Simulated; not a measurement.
Na$_{2}$HgO$_{2}$ (space group I4/mmm) relaxed with several functionals (plane waves to 420 eV, scalar-relativistic PAW, no spin-orbit coupling, symmetry kept). The database cell has 15.49 Å³/atom; its temperature or method isn't stated, so the comparison with it is no error of the functional. No moments.

| functional | conventional cell | V (Å³/atom) | against the database cell (%) | gap on mesh (eV) | largest moment (μB) |
| --- | --- | --- | --- | --- | --- |
| PBE | a = 3.469 Å, b = 3.469 Å, c = 13.436 Å, α = 90.00°, β = 90.00°, γ = 90.00° | 16.17 | 4.4 | 1.79 | 0.00 |
| LDA | a = 3.310 Å, b = 3.310 Å, c = 13.100 Å, α = 90.00°, β = 90.00°, γ = 90.00° | 14.35 | -7.4 | 1.59 | 0.00 |
| PBE+D3(BJ) | a = 3.389 Å, b = 3.389 Å, c = 13.334 Å, α = 90.00°, β = 90.00°, γ = 90.00° | 15.32 | -1.1 | 1.80 | 0.00 |

Cost: 3 runs of about 3 core-minutes in all, on AMD EPYC 9R45 (Zen 5) (shared hosts).